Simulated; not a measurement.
TlF: moving F off its site

TlF, Fmmm, a = 5.180 Å, b = 5.495 Å, c = 6.080 Å (as given, not relaxed at this level: 1.5 GPa). The structure is a COD entry; whether it is the stable form wasn't checked. The program: r2SCAN, PAW, 500 eV, Γ-centred 8×8×8 mesh on 2 atoms, Gaussian smearing 0.05 eV; no spin polarisation.

```
Tl F
1.0
     0.00000    2.74750    3.04000
     2.59000    0.00000    3.04000
     2.59000    2.74750    0.00000
Tl F
1 1
Cartesian
  0.0000 0.0000 0.0000
  2.5900 2.7475 3.0400
```

Atom 2 (F) moves by x along the unit vector (0.000, 0.000, 1.000), with its periodic images; all else is held. y is the free energy of the cell over the start, F the force along the path summed over the moved atoms. Symmetry makes y even in x.

| x (Å) | y (meV) | F (eV/Å) |
| --- | --- | --- |
| -0.5000 | ? | ? |
| -0.2500 | -12.73 | -0.08 |
| 0.0000 | 0.00 | 0.00 |
| 0.0625 | -0.93 | 0.03 |
| 0.1250 | -3.61 | 0.06 |
| 0.1875 | -7.72 | 0.07 |
| 0.3125 | -17.88 | 0.08 |
| 0.3750 | -22.20 | 0.06 |
| 0.4375 | -24.45 | 0.01 |

Problem. Fit y = c2 x² + c4 x⁴ to the energies of the other rows, give the force constant, and predict energy and force of the missing row.

Solution. Least squares on the rows shown. y = −240.67 x² + 589.73 x⁴. The force constant is 2 c2 = -0.481 eV/Å², negative: the site is a maximum along this line (for all images moving together, not for a lone atom). The force −dy/dx at the missing row is 0.05 eV/Å (computed 0.06). At x = -0.5000 the fit asked for gives -23.31 meV. The run gave -23.09 meV, so the fit is 0.22 meV too low, a small miss on the scale of the series.

Spin–orbit coupling is left out, which can shift energies with elements as heavy as these.

Cost: 9 of the runs behind this (r2SCAN single point; inputs of 2 atoms) took 9.3 to 14 s of wall time each (median 11 s), on one thread of Arm Neoverse V1 or Arm Neoverse V2. Launch command: `dft run input.yaml --threads 1 --pin off --max-ram 2560MiB --backend cpu --events-out ev --progress --plain --runs-dir out`. The hosts were shared, so the times are rough. The program was a development build.
